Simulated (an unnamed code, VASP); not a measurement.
FeSi: VASP beside the unnamed code

The input INCAR:

```
SYSTEM = FeSi
ALGO = Normal ; EDIFF = 1E-6
ENCUT = 520 ; GGA = PE
ISIF = 2 ; ISMEAR = 0
ISPIN = 2 ; LASPH = .True.
LCHARG = .False. ; LMAXMIX = 4
LORBIT = 11 ; LREAL = .False.
LWAVE = .False. ; MAGMOM = 0.85 0
NBANDS = 17 ; NELM = 150
PREC = Accurate ; SIGMA = 0.1
```

Contents of KPOINTS:

```
k-points
0
Gamma
  12 16 16
  0 0 0
```

Contents of POSCAR:

```
FeSi
1.0
    3.4808772428      0.0000000000      0.0000000000
    0.0000000000      1.6742062556      1.9112627512
    0.0000000000     -1.6742062556      1.9112627512
Fe Si
1 1
Direct
    0.0000000000      0.0214658462      0.0214658462
    0.5000000000      0.5800341538      0.5800341538
```

Input for the unnamed code:

```yaml
crystal:
  lattice:
    - [3.4808772428, 0.0, 0.0]
    - [0.0, 1.6742062556, 1.9112627512]
    - [0.0, -1.6742062556, 1.9112627512]
  atoms:
    - { symbol: Fe, position: [0.0, 0.0214658462, 0.0214658462], spin: 0.85 }
    - { symbol: Si, position: [0.5, 0.5800341538, 0.5800341538] }
basis:
  ecutwfc: 420
kpoints:
  mp_grid: { grid: [12, 16, 16] }
hamiltonian:
  xc: pbe
scf:
  occupations: { method: gaussian, width: 0.1 }
output:
  forces: true
  stress: true
  eigenvalues: true
  populations: true
magnetization:
  spin_polarized: true
```

Alike in both runs: task single point; functional PBE; k mesh 12 × 16 × 16; occupations gaussian, width 0.1 eV; collinear spin.

```csv
,VASP,unnamed code
version,VASP 6.6.1,unnamed code
potentials or method,"VASP PAW PBE potentials, release 64 (Fe, Si)","scalar-relativistic, plane waves, PAW"
plane-wave cutoff (eV),520,420
valence electrons in the cell,12,20
```

```csv
,VASP,unnamed code,unnamed code less VASP
gap on the k mesh at the Fermi level (eV),none,none,-
pressure (GPa),-0.4,-0.5,-0.07
largest component of the traceless stress (GPa),11.77,11.80,+0.030
rms of the force components (eV/Å),0.079,0.073,-0.0056
net moment per atom (μB),0.36,0.37,+0.003
size of the moment on the site where the two differ most (μB),0.03,0.03,+0.005
```

Site moments also hang on the region over which each program counts them. Atom by atom the forces differ by 0.006 eV/Å (rms over components). A gap of «none» marks a metal or a gap that the smearing closes. The two sets of potentials don't hold the same shells in valence.

Cost of the runs:

- unnamed code: 30 s of wall time on 1 thread (processor not recorded), started by `dft run input.yaml --threads 1 --pin off --max-ram 1331MiB --backend cpu --events-out ev --progress --plain --runs-dir out`.

Each run was timed once on a shared host, so it is rough. A time includes anything else that the run computed. The unnamed code was a development build. These times show the scale of the cost.
